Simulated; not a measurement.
Density of states of HgF (I4/mmm, a = 3.677 Å, b = 3.677 Å, c = 10.883 Å, α = 90.00°, β = 90.00°, γ = 90.00°), in states per eV and primitive cell, averaged over bins of 0.3 eV. Theory: DFT PBEsol, scalar-relativistic, plane waves, PAW.

Cutoff 420 eV; k points 10×10×10 on the computed 4-atom cell (Γ-centred); Gaussian smearing, width 0.02 eV; no spin polarisation.

The cell is relaxed at this level. The states (both spins) are summed by tetrahedra on a 15×15×15 mesh at the self-consistent density. Energies are bin centres; the table starts no lower than −8 eV and ends at 6 eV, or lower where the solved bands end.

The gap is 1.67 eV at this level, with the zero inside it.

```
E − E_F (eV) total Hg 5d F 2p Hg 6s F 2s
       -7.40   6.67   4.70  1.22   0.60  0.10
       -7.10   0.00   0.00  0.00   0.00  0.00
       -6.80   0.00   0.00  0.00   0.00  0.00
       -6.50   4.39   3.46  0.84   0.07  0.00
       -6.20   6.73   5.31  1.29   0.12  0.01
       -5.90   7.93   5.75  1.92   0.21  0.01
       -5.60  10.32   7.71  2.24   0.30  0.02
       -5.30  12.13  10.24  1.62   0.21  0.03
       -5.00   8.93   8.05  0.71   0.13  0.02
       -4.70  10.15   9.52  0.43   0.16  0.02
       -4.40   3.12   1.53  0.88   0.67  0.02
       -4.10   5.47   2.40  2.01   0.98  0.03
       -3.80   3.08   1.05  1.49   0.48  0.02
       -3.50   2.56   0.63  1.68   0.17  0.01
       -3.20   5.44   1.07  4.02   0.17  0.01
       -2.90   7.18   1.27  5.69   0.10  0.00
       -2.60   7.30   1.37  5.68   0.15  0.01
       -2.30   3.01   0.78  1.99   0.18  0.01
       -2.00   3.11   0.79  2.05   0.23  0.01
       -1.70   1.00   0.07  0.55   0.33  0.01
       -1.40   1.35   0.09  0.62   0.57  0.01
       -1.10   2.49   0.15  0.87   1.33  0.01
       -0.80   0.99   0.04  0.19   0.71  0.00
       -0.50   0.00   0.00  0.00   0.00  0.00
       -0.20   0.00   0.00  0.00   0.00  0.00
        0.10   0.00   0.00  0.00   0.00  0.00
        0.40   0.00   0.00  0.00   0.00  0.00
        0.70   0.00   0.00  0.00   0.00  0.00
        1.00   0.08   0.01  0.02   0.05  0.00
        1.30   0.17   0.02  0.03   0.11  0.01
        1.60   0.25   0.03  0.05   0.16  0.01
        1.90   0.33   0.03  0.06   0.22  0.01
        2.20   0.43   0.03  0.08   0.29  0.01
        2.50   0.63   0.04  0.11   0.42  0.01
        2.80   1.35   0.05  0.19   0.71  0.02
        3.10   1.35   0.05  0.20   0.75  0.01
        3.40   1.42   0.05  0.20   0.84  0.01
        3.70   1.48   0.05  0.19   0.84  0.01
        4.00   1.18   0.02  0.10   0.28  0.00
        4.30   1.30   0.01  0.05   0.10  0.00
        4.60   0.84   0.00  0.03   0.03  0.00
        4.90   0.79   0.00  0.02   0.01  0.00
        5.20   0.72   0.00  0.02   0.01  0.00
        5.50   0.71   0.00  0.01   0.01  0.00
        5.80   0.91   0.00  0.02   0.01  0.00
```

The columns after the total are the Löwdin projections on the occupied valence shells of the potentials. The rest of the total lies in shells that are empty in the free atom, which aren't projected, and between the atoms.

Spin-orbit coupling is left out, which matters for the bands of heavy elements.

Cost: 1 run of about 1.5 core-minutes, on Intel Xeon Platinum 8259CL (Skylake/Cascade Lake) (shared hosts).